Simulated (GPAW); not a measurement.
PtSe2 (Sudovikovite):

```xyz
3
Lattice="3.7240 0.0000 0.0000 -1.8620 3.2251 0.0000 0.0000 0.0000 5.0620" Properties=species:S:1:pos:R:3 pbc="T T T"
Pt    0.0000    0.0000    0.0000
Se    1.8620    1.0750    3.7965
Se    0.0000    2.1501    1.2655
```

* Program: GPAW 26.7.0
* Task: relaxation of cell and atoms
* Functional: PBEsol
* Dispersion: D4
* Potentials or basis: PAW data sets generated in the run's folder for this functional
* Cutoff: 600 eV
* Basis: pw
* k mesh: 7 × 7 × 5
* Occupations: fermi-dirac, width 0.05 eV
* Spin: no spin polarisation

At the start: pressure -0.0 GPa; volume 20.27 Å³/atom.

Question: Where does the relaxation end?

Answer: Over 12 steps the energy falls by 19.7 meV/atom and the volume is 19.11 Å³/atom (-5.7 %); space group P-3m1 (No. 164, to 0.05 Å).

Step by step:
```
step  energy change (eV)  largest force (eV/Å)  pressure (GPa)  volume (Å³)
   1              0.0000                0.3858           -0.02        60.80
   2             -0.0043                0.3223           -0.41        60.79
   3             -0.0205                0.0353           -2.25        60.49
   4             -0.0255                0.1102           -2.35        60.14
   5             -0.0393                0.2576           -1.47        58.52
   6             -0.0444                0.1948           -0.42        57.89
   7             -0.0484                0.0335            0.83        57.48
   8             -0.0501                0.0127            1.07        57.39
   9             -0.0558                0.1001            1.23        57.16
  10             -0.0585                0.0779            0.70        57.16
  11             -0.0591                0.0256            0.17        57.27
  12             -0.0592                0.0032            0.01        57.32
```

Final structure:
```yaml
crystal:
  lattice:
    - [3.74518, -0.00001, -0.00001]
    - [-1.87260, 3.24342, 0.00001]
    - [-0.00002, 0.00001, 4.71847]
  atoms:
    - { symbol: Pt, position: [0.00000, 0.00000, 0.00000] }
    - { symbol: Se, position: [0.66666, 0.33334, 0.73154] }
    - { symbol: Se, position: [0.33334, 0.66666, 0.26846] }
```

Caveat: the real-space grid changes only in steps as the cell moves; pairwise dispersion overbinds metals, which lowers pressure and volume.

The PBEsol+D4 cell relaxation behind this (3 atoms in its input) took 10 min on one thread of Arm Neoverse V2. The host was shared with other jobs, which can slow a run.
